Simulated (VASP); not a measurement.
# BaO: G0W0 on PBE, by tags set

BaO, Fm-3m (no. 225), 2 atoms in the cell. PBE, GW; PAW potentials Ba_sv_GW, O_GW (PBE set).

| Tags set | Quasiparticle gap on the mesh (eV) | Gap of the starting point on the mesh (eV) | Quasiparticle gap at the zone centre (eV) | Starting gap at the zone centre (eV) | Correction of the gap between the band edges on the mesh (eV) | Time (s) |
|---|---|---|---|---|---|---|
| defaults | 2.61 | 1.87 | 4.98 | 4.11 | 0.74 | 10 |
| ISYM=0 | 2.61 | 1.87 | 4.98 | 4.11 | 0.74 | 16 |
| ISYM=-1 | 2.61 | 1.87 | 4.98 | 4.11 | 0.74 | 16 |

Limits: the gaps are those between levels on the mesh, so a band edge that lies off it isn't seen.

## Input of the first row

INCAR.step1:
```
PREC = Accurate ; ENCUT = 500
ISMEAR = 0 ; SIGMA = 0.05
LASPH = True ; LREAL = False
GGA = PE ; ALGO = Normal
EDIFF = 1E-8 ; NELM = 150
LWAVE = True ; LCHARG = False
```

INCAR.step2, as INCAR.step1 but for:
```
- ALGO = Normal
- NELM = 150
+ ALGO = Exact
+ NELM = 1
+ ISTART = 1
+ NBANDS = 196
+ LOPTICS = True
```

INCAR.step3:
```
PREC = Accurate ; ENCUT = 500
ISMEAR = 0 ; SIGMA = 0.05
LASPH = True ; LREAL = False
GGA = PE ; ALGO = EVGW0
NBANDS = 196 ; NBANDSGW = 12
ENCUTGW = 160 ; NOMEGA = 48
PRECFOCK = Fast ; ISTART = 1
LWAVE = False ; LCHARG = False
NELMGW = 1
```

KPOINTS:
```
k-points
0
Gamma
  2 2 2
```

POSCAR:
```
BaO
1.0
    0.0000000000      2.7500000000      2.7500000000
    2.7500000000      0.0000000000      2.7500000000
    2.7500000000      2.7500000000      0.0000000000
Ba O
1 1
Direct
    0.0000000000      0.0000000000      0.0000000000
    0.5000000000      0.5000000000      0.5000000000
```

Commands (each step's output is kept before the next begins):
```
cat potpaw_PBE.64/Ba_sv_GW/POTCAR potpaw_PBE.64/O_GW/POTCAR > POTCAR
cp INCAR.step1 INCAR
mpirun -np 4 vasp_std > vasp.out
cp INCAR.step2 INCAR
mpirun -np 4 vasp_std > vasp.out
cp INCAR.step3 INCAR
mpirun -np 4 vasp_std > vasp.out
```

Changes of the last row against the first:
```
(all steps)
+ ISYM = -1
```

VASP 6.6.1 took 10 s on 4 cores (Intel Xeon 6975P-C (Granite Rapids)), a shared host.
